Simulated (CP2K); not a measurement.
# TiMo (Cmmm) in CP2K: band structure with r2SCAN

Aim: the band structure of TiMo with r2SCAN.

Program: CP2K 2026.2. These are calculated values, not measurements. Logs are shortened: lines on timing, memory, paths and dates and some standing lists are left out, and cuts for length are marked.

### 1 The structure

Symmetry: Cmmm, No. 65, orthorhombic system. Conventional cell: a = 3.187 Å, b = 4.721 Å, c = 4.251 Å, α = 90.00°, β = 90.00°, γ = 90.00°. Mo (site symmetry mmm) is surrounded by 4 Ti at 2.66 Å and 4 Mo at 2.85 Å. Ti (site symmetry mmm) has 4 Mo at 2.66 Å and 4 Ti at 2.85 Å as nearest neighbours.

The cell comes from a database or a generator and needn't be the stable form of this composition.

### 2 Band structure, r2SCAN

File timo_bands.inp:

```
&GLOBAL
  PROJECT timo_bands
  RUN_TYPE ENERGY_FORCE
  PRINT_LEVEL LOW
&END GLOBAL
&FORCE_EVAL
  METHOD QS
  STRESS_TENSOR ANALYTICAL
  &DFT
    BASIS_SET_FILE_NAME BASIS_MOLOPT_UZH
    POTENTIAL_FILE_NAME POTENTIAL_UZH
    &MGRID
      CUTOFF 675
      REL_CUTOFF 60
      NGRIDS 5
    &END MGRID
    &QS
      METHOD GPW
      EPS_DEFAULT 1.0E-10
    &END QS
    &KPOINTS
      SCHEME MONKHORST-PACK 10 10 6
      GAMMA_CENTERED T
      SYMMETRY T
      SYMMETRY_BACKEND SPGLIB
    &END KPOINTS
    &SCF
      SCF_GUESS ATOMIC
      EPS_SCF 1.0E-6
      MAX_SCF 100
      ADDED_MOS 16
      CHOLESKY OFF
      EPS_EIGVAL 1.0E-7
      &DIAGONALIZATION ON
        ALGORITHM STANDARD
      &END DIAGONALIZATION
      &MIXING ON
        METHOD BROYDEN_MIXING
        ALPHA 0.4
        BETA 1.5
        NBUFFER 8
      &END MIXING
      &SMEAR ON
        METHOD FERMI_DIRAC
        ELECTRONIC_TEMPERATURE 1160.45
      &END SMEAR
    &END SCF
    &XC
      &XC_FUNCTIONAL
        &MGGA_X_R2SCAN
        &END MGGA_X_R2SCAN
        &MGGA_C_R2SCAN
        &END MGGA_C_R2SCAN
      &END XC_FUNCTIONAL
    &END XC
    &PRINT
      &KPOINTS ON
      &END KPOINTS
      &MULLIKEN ON
      &END MULLIKEN
      &MO ON
        ENERGIES T
        OCCUPATION_NUMBERS T
        &EACH
          QS_SCF 0
        &END EACH
        ADD_LAST NUMERIC
      &END MO
      &LOWDIN ON
      &END LOWDIN
      &HIRSHFELD ON
        SHAPE_FUNCTION DENSITY
      &END HIRSHFELD
      &BAND_STRUCTURE
        FILE_NAME bands.bs
        ADDED_MOS 6
        &KPOINT_SET
          UNITS B_VECTOR
          NPOINTS 10
          SPECIAL_POINT GAMMA 0.00000000 0.00000000 0.00000000
          SPECIAL_POINT X 0.36394723 0.36394723 0.00000000
          SPECIAL_POINT S 0.00000000 0.50000000 0.00000000
          SPECIAL_POINT R 0.00000000 0.50000000 0.50000000
          SPECIAL_POINT A 0.36394723 0.36394723 0.50000000
          SPECIAL_POINT Z 0.00000000 0.00000000 0.50000000
          SPECIAL_POINT GAMMA 0.00000000 0.00000000 0.00000000
          SPECIAL_POINT Y -0.50000000 0.50000000 0.00000000
          SPECIAL_POINT X1 -0.36394723 0.63605277 0.00000000
          SPECIAL_POINT A1 -0.36394723 0.63605277 0.50000000
          SPECIAL_POINT T -0.50000000 0.50000000 0.50000000
          SPECIAL_POINT Y -0.50000000 0.50000000 0.00000000
        &END KPOINT_SET
        &KPOINT_SET
          UNITS B_VECTOR
          NPOINTS 10
          SPECIAL_POINT Z 0.00000000 0.00000000 0.50000000
          SPECIAL_POINT T -0.50000000 0.50000000 0.50000000
        &END KPOINT_SET
      &END BAND_STRUCTURE
    &END PRINT
  &END DFT
  &SUBSYS
    &CELL
      A 2.8479936316 0.0000000000 0.0000000000
      B -1.0646527624 2.6415113517 0.0000000000
      C 0.0000000000 0.0000000000 4.2507215034
      PERIODIC XYZ
    &END CELL
    &COORD
      Mo  0.0000000000 0.0000000000 0.0000000000
      Ti  0.8916704346 1.3207556759 2.1253607517
    &END COORD
    &KIND Mo
      BASIS_SET TZVP-MOLOPT-SCAN-GTH-q14
      POTENTIAL GTH-SCAN-q14
    &END KIND
    &KIND Ti
      BASIS_SET TZVP-MOLOPT-SCAN-GTH-q12
      POTENTIAL GTH-SCAN-q12
    &END KIND
    &PRINT
      &ATOMIC_COORDINATES ON
      &END ATOMIC_COORDINATES
      &CELL ON
      &END CELL
    &END PRINT
  &END SUBSYS
  &PRINT
    &FORCES ON
    &END FORCES
    &STRESS_TENSOR ON
    &END STRESS_TENSOR
  &END PRINT
&END FORCE_EVAL
```

Potentials or basis: POTENTIAL_UZH Mo GTH-SCAN-q14, Ti GTH-SCAN-q12; TZVP-MOLOPT-SCAN-GTH basis.

On the command line:

```
$ OMP_NUM_THREADS=1 cp2k.psmp -i timo_bands.inp -o timo_bands.out
```

timo_bands.out:

```text

 CP2K| version string:                                       CP2K version 2026.2
 CP2K| Input file name                                            timo_bands.inp

 GLOBAL| Force Environment number                                              1
 GLOBAL| Basis set file name                                    BASIS_MOLOPT_UZH
 GLOBAL| Potential file name                                       POTENTIAL_UZH
 GLOBAL| MM Potential file name                                     MM_POTENTIAL
 GLOBAL| Coordinate file name                                      __STD_INPUT__
 GLOBAL| Method name                                                        CP2K
 GLOBAL| Project name                                                 timo_bands
 GLOBAL| Run type                                                   ENERGY_FORCE
 GLOBAL| FFT library                                                       FFTW3
 GLOBAL| Diagonalization library                                       ScaLAPACK
 GLOBAL| Cholesky decomposition library                                ScaLAPACK
 GLOBAL| DGEMM library                                                      BLAS
 GLOBAL| Direct generalized diagonalization requested                          F
 GLOBAL| Matrix multiplication library                                 ScaLAPACK
 GLOBAL| Global print level                                                  LOW
 GLOBAL| Total number of message passing processes                             1
 GLOBAL| Number of threads for this process                                    1
 GLOBAL| CPU model name                                                  UNKNOWN

 CELL| Volume [angstrom^3]:                                            31.978210
 CELL| Vector a [angstrom]:       2.848     0.000     0.000   |a| =     2.847994
 CELL| Vector b [angstrom]:      -1.065     2.642     0.000   |b| =     2.847994
 CELL| Vector c [angstrom]:       0.000     0.000     4.251   |c| =     4.250722
 CELL| Angle (b,c), alpha [degree]:                                    90.000000
 CELL| Angle (a,c), beta  [degree]:                                    90.000000
 CELL| Angle (a,b), gamma [degree]:                                   111.951743
 CELL| Numerically orthorhombic:                                              NO
 CELL| Periodicity                                                           XYZ

 CELL_REF| Volume [angstrom^3]:                                        31.978210
 CELL_REF| Vector a [angstrom     2.848     0.000     0.000   |a| =     2.847994
 CELL_REF| Vector b [angstrom    -1.065     2.642     0.000   |b| =     2.847994
 CELL_REF| Vector c [angstrom     0.000     0.000     4.251   |c| =     4.250722
 CELL_REF| Angle (b,c), alpha [degree]:                                90.000000
 CELL_REF| Angle (a,c), beta  [degree]:                                90.000000
 CELL_REF| Angle (a,b), gamma [degree]:                               111.951743
 CELL_REF| Numerically orthorhombic:                                          NO
 CELL_REF| Periodicity                                                       XYZ

 GENERATE|  Preliminary Number of Bonds generated:                             0
 GENERATE|  Achieved consistency in connectivity generation.

 *******************************************************************************
 *******************************************************************************
 **            Copyright (C) by CP2K developers group (2000-2026)             **
 *******************************************************************************

 TOTAL NUMBERS AND MAXIMUM NUMBERS

  Total number of            - Atomic kinds:                                   2
                             - Atoms:                                          2
                             - Shell sets:                                     2
                             - Shells:                                        22
                             - Primitive Cartesian functions:                 12
                             - Cartesian basis functions:                     82
                             - Spherical basis functions:                     70

  Maximum angular momentum of- Orbital basis functions:                        3
                             - Local part of the GTH pseudopotential:          2
                             - Non-local part of the GTH pseudopotential:      4

 MODULE QUICKSTEP: ATOMIC COORDINATES IN ANGSTROM

   Atom Kind Element         X             Y             Z       Z(eff)     Mass
      1    1 Mo   42      0.000000      0.000000      0.000000  14.0000  95.9600
      2    2 Ti   22      0.891670      1.320756      2.125361  12.0000  47.8670

 SCF PARAMETERS         Density guess:                                    ATOMIC
[... 95 lines left out ...]
     4 Broy./Diag. 0.40E+00   14.7     0.15086879      -126.0969790404  9.03E-01
     5 Broy./Diag. 0.40E+00   14.6     0.05888836      -125.5595283021  5.37E-01
     6 Broy./Diag. 0.40E+00   14.8     0.00632432      -125.6687224403 -1.09E-01
     7 Broy./Diag. 0.40E+00   14.8     0.00185227      -125.6245099731  4.42E-02
     8 Broy./Diag. 0.40E+00   14.9     0.00287493      -125.6226099272  1.90E-03
     9 Broy./Diag. 0.40E+00   14.8     0.00039103      -125.6240260765 -1.42E-03
    10 Broy./Diag. 0.40E+00   14.9     0.00024771      -125.6236811516  3.45E-04
    11 Broy./Diag. 0.40E+00   14.8     0.00001428      -125.6237719041 -9.08E-05
    12 Broy./Diag. 0.40E+00   14.8     0.00002387      -125.6239343104 -1.62E-04
    13 Broy./Diag. 0.40E+00   14.9     0.00000412      -125.6239496036 -1.53E-05
    14 Broy./Diag. 0.40E+00   14.9     0.00000228      -125.6239652802 -1.57E-05
    15 Broy./Diag. 0.40E+00   14.9     0.00000027      -125.6239686183 -3.34E-06

  *** SCF run converged in    15 steps ***

  Electronic density on regular grids:        -25.9999999991        0.0000000009
  Core density on regular grids:               25.9999999987       -0.0000000013
  Total charge density on r-space grids:       -0.0000000003
  Total charge density g-space grids:          -0.0000000003

  Overlap energy of the core charge distribution:               0.00000000000000
  Self energy of the core charge distribution:               -233.61572463205650
  Core Hamiltonian energy:                                     55.83032682475275
  Hartree energy:                                              67.35568322980825
  Exchange-correlation energy:                                -15.19170913378593
  Electronic entropic energy:                                  -0.00254490710265
  Fermi energy:                                                 0.51440433064437

  Total energy:                                              -125.62396861827270
  Total energy (extrapolated to T->0):                       -125.62269616472138

 MO| EIGENVALUES AND OCCUPATION NUMBERS FOR K POINT 1
 MO|
 MO|  Index      Eigenvalue [a.u.]        Eigenvalue [eV]             Occupation
 MO|      1              -1.760029             -47.892820               2.000000
 MO|      2              -1.639388             -44.610017               2.000000
 MO|      3              -0.804571             -21.893479               2.000000
 MO|      4              -0.795758             -21.653689               2.000000
 MO|      5              -0.789474             -21.482670               2.000000
 MO|      6              -0.741999             -20.190814               2.000000
[... 476 lines left out ...]
 MO|     28               1.419663              38.630991               0.000000
 MO|     29               1.510235              41.095579               0.000000
 MO| Sum:                                                              26.096226
 MO| E(Fermi):            0.514404 a.u.         13.997654 eV

 [... the levels of further k-points ...]

 !-----------------------------------------------------------------------------!
                     Mulliken Population Analysis

 #  Atom  Element  Kind  Atomic population                           Net charge
       1     Mo       1         14.095590                             -0.095590
       2     Ti       2         11.904410                              0.095590
 # Total charge                             26.000000                 -0.000000

 !-----------------------------------------------------------------------------!

 !-----------------------------------------------------------------------------!
                           Hirshfeld Charges

  #Atom  Element  Kind  Ref Charge     Population                    Net charge
      1       Mo     1      14.000         13.943                         0.057
      2       Ti     2      12.000         12.057                        -0.057

  Total Charge                                                            0.000
 !-----------------------------------------------------------------------------!

 LOWDIN POPULATION ANALYSIS

 #  Atom  Element  Kind  Atomic population                           Net charge
       1     Mo       1         13.662604                              0.337396
       2     Ti       2         12.337396                             -0.337396
 # Total charge                             26.000000                 -0.000000

 KPOINTS| Band Structure Calculation
 KPOINTS| Number of k-point sets                                               2
 KPOINTS| Number of added MOs/bands                                            6
 KPOINTS| Number of k-points in set    1                                     111
 KPOINTS| In units of b-vector [2pi/Bohr]
 KPOINTS| Special point     1       GAMMA     0.000000     0.000000     0.000000
 KPOINTS| Special point     2           X     0.363947     0.363947     0.000000
 KPOINTS| Special point     3           S     0.000000     0.500000     0.000000
 KPOINTS| Special point     4           R     0.000000     0.500000     0.500000
 KPOINTS| Special point     5           A     0.363947     0.363947     0.500000
 KPOINTS| Special point     6           Z     0.000000     0.000000     0.500000
 KPOINTS| Special point     7       GAMMA     0.000000     0.000000     0.000000
 KPOINTS| Special point     8           Y    -0.500000     0.500000     0.000000
 KPOINTS| Special point     9          X1    -0.363947     0.636053     0.000000
 KPOINTS| Special point    10          A1    -0.363947     0.636053     0.500000
 KPOINTS| Special point    11           T    -0.500000     0.500000     0.500000
 KPOINTS| Special point    12           Y    -0.500000     0.500000     0.000000
 KPOINTS| Number of k-points in set    2                                      11
 KPOINTS| In units of b-vector [2pi/Bohr]
 KPOINTS| Special point     1           Z     0.000000     0.000000     0.500000
 KPOINTS| Special point     2           T    -0.500000     0.500000     0.500000

 ENERGY| Total FORCE_EVAL ( QS ) energy [hartree]           -125.623968153798259

 FORCES| Atomic forces [hartree/bohr]
 FORCES|   Atom     x               y               z               |f|
 FORCES|      1  1.37110766E-12 -3.87128130E-13  7.71567307E-16   1.42471225E-12
 FORCES|      2  1.08736408E-12 -3.63344147E-12 -9.30848755E-14   3.79380052E-12
 FORCES| Sum     2.45847174E-12 -4.02056960E-12 -9.23133082E-14
 FORCES| Total atomic force                                       4.71355333E-12

 STRESS| Analytical stress tensor [bar]
 STRESS|                        x                   y                   z
 STRESS|      x       -1.50524616910E+04   6.51062066455E+03  -3.18141084092E-08
 STRESS|      y        6.51062066455E+03  -9.80428440004E+03  -2.46192004494E-08
 STRESS|      z       -3.18141084092E-08  -2.46192004494E-08  -1.02014680510E+03
 STRESS| 1/3 Trace                                            -8.62563096536E+03
 STRESS| Determinant                                          -1.07309685071E+11

 STRESS| Eigenvectors and eigenvalues of the analytical stress tensor [bar]
 STRESS|                        1                   2                   3
 STRESS| Eigenvalues  -1.94479188041E+04  -5.40882728691E+03  -1.02014680510E+03
 STRESS|      x           0.828802144789      0.559541781097     -0.000000000005
 STRESS|      y          -0.559541781097      0.828802144789     -0.000000000007
 STRESS|      z           0.000000000001      0.000000000009      1.000000000000
```

It took 4.7 min on 1 thread of Arm Neoverse V2, shared host; peak memory 0.47 GiB.

Results:

```
Free energy            : -3418.4020 eV
Pressure               : -0.9 GPa
Band gap on the k mesh : none (metal or under the smearing width)
Mulliken charges       : Mo -0.10; Ti +0.10 e
Hirshfeld charges      : Mo +0.06; Ti -0.06 e
```

Stress tensor (GPa, compression positive):
```
-1.51  0.65  0.00
 0.65 -0.98  0.00
 0.00  0.00 -0.10
```

Levels at the corners of the path, in eV from the Fermi level:
| point | band 9 | band 10 | band 11 | band 12 | band 13 | band 14 | band 15 | band 16 | band 17 | band 18 |
| --- | --- | --- | --- | --- | --- | --- | --- | --- | --- | --- |
| Γ | -6.67 | -4.00 | -1.80 | -0.51 | 0.03 | 1.23 | 2.59 | 2.60 | 2.86 | 3.14 |
| X | -3.02 | -2.90 | -2.56 | -1.91 | -0.62 | 2.17 | 2.94 | 3.57 | 3.69 | 3.82 |
| S | -3.42 | -2.06 | -1.86 | -1.49 | -0.25 | 0.16 | 1.81 | 2.59 | 3.35 | 3.52 |
| R | -4.03 | -3.92 | -1.91 | -1.23 | 1.57 | 2.14 | 2.89 | 2.92 | 3.45 | 3.46 |
| A | -2.63 | -1.99 | -1.92 | -1.55 | -1.14 | -0.65 | 3.27 | 3.33 | 3.38 | 3.47 |
| Z | -4.71 | -4.01 | -1.33 | -0.42 | 0.47 | 0.96 | 1.39 | 1.55 | 2.26 | 2.37 |
| Γ | -6.67 | -4.00 | -1.80 | -0.51 | 0.03 | 1.23 | 2.59 | 2.60 | 2.86 | 3.14 |
| Y | -4.30 | -3.74 | -3.43 | -1.99 | 0.98 | 3.49 | 3.92 | 3.95 | 4.52 | 4.87 |
| X1 | -3.02 | -2.90 | -2.56 | -1.91 | -0.62 | 2.17 | 2.94 | 3.57 | 3.69 | 3.82 |
| A1 | -2.63 | -1.99 | -1.92 | -1.55 | -1.14 | -0.65 | 3.27 | 3.33 | 3.38 | 3.47 |
| T | -3.42 | -2.95 | -1.63 | -1.19 | 0.01 | 1.18 | 1.34 | 2.09 | 4.23 | 4.53 |
| Y | -4.30 | -3.74 | -3.43 | -1.99 | 0.98 | 3.49 | 3.92 | 3.95 | 4.52 | 4.87 |
| Z | -4.71 | -4.01 | -1.33 | -0.42 | 0.47 | 0.96 | 1.39 | 1.55 | 2.26 | 2.37 |
| T | -3.42 | -2.95 | -1.63 | -1.19 | 0.01 | 1.18 | 1.34 | 2.09 | 4.23 | 4.53 |

Caveat: Mulliken charges move with the basis; the basis of atomic orbitals isn't converged, which shifts pressures, moduli and gaps.
